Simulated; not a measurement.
## Al2O3 (R3m), comparing deformations

Method: DFT r2SCAN, scalar-relativistic, plane waves, PAW. Cutoff 500 eV, Γ-centred 12×12×12 k-points, Gaussian smearing of 0.05 eV. No spin polarisation. Energies are free energies at this smearing, counted from the undisturbed cell; pressure is positive in compression.

The undisturbed cell (relaxed at this level; this form isn't the usual structure):

```yaml
crystal:
  lattice:
    - [1.50139, 0.86683, 5.78003]
    - [-1.50139, 0.86683, 5.78003]
    - [0.00000, -1.73366, 5.78003]
  atoms:
    - { symbol: Al, position: [0.80695, 0.80695, 0.80695] }
    - { symbol: Al, position: [0.30668, 0.30668, 0.30668] }
    - { symbol: O, position: [0.97195, 0.97195, 0.97195] }
    - { symbol: O, position: [0.41787, 0.41787, 0.41787] }
    - { symbol: O, position: [0.19355, 0.19355, 0.19355] }
```

The cell is strained by ε times a Voigt pattern (xx, yy, zz, yz, xz, xy; engineering shear) with fractional coordinates fixed. τ = (1/V0) dE/dε comes from the stress tensor. Of each scan, only the three points used here are listed.

| pattern | ε | τ (GPa) |
| --- | --- | --- |
| (0, 0, 0, 0, 0, 1) | -0.0200 | -3.62 |
| (0, 0, 0, 0, 0, 1) | 0.0000 | 0.00 |
| (0, 0, 0, 0, 0, 1) | 0.0100 | 1.81 |
| (0, 1, 0, 0, 0, 0) | -0.0200 | -10.96 |
| (0, 1, 0, 0, 0, 0) | 0.0000 | 0.00 |
| (0, 1, 0, 0, 0, 0) | 0.0100 | 4.90 |

**Question.** Which constants do the scans give, and which deformation costs least for the same size of strain tensor?

**Answer.** The slope dτ/dε at zero (parabola through three points) is pᵀCp: (0, 0, 0, 0, 0, 1) gives C66 = 181 GPa; (0, 1, 0, 0, 0, 0) gives C22 = 509 GPa. The size of the strain tensor, ε:ε, is ε² times 0.5, 1.0. Per unit of it the stiffnesses are 362, 509 GPa, so (0, 0, 0, 0, 0, 1) is the softest of these: at ε:ε = (1 %)² the quadratic term costs 1.02 meV/atom against 1.43 for the stiffest. These are clamped-ion values.

Forces appear on the atoms along this scan, and letting them relax would lower the energy and soften the response.

Cost: 10 of the runs behind this (r2SCAN single point; inputs of 5 atoms) needed 13 s to 3.2 min of wall time each (median 78 s), on 1 to 2 threads of Intel Xeon Platinum 8259CL (Skylake/Cascade Lake) or Intel Xeon at 2.7 GHz. Launch command of the longest: `dft run input.yaml --threads 1 --pin off --max-ram 2560MiB --backend cpu --events-out ev --progress --plain --runs-dir out`. The hosts were shared with other jobs. The program was a development build.
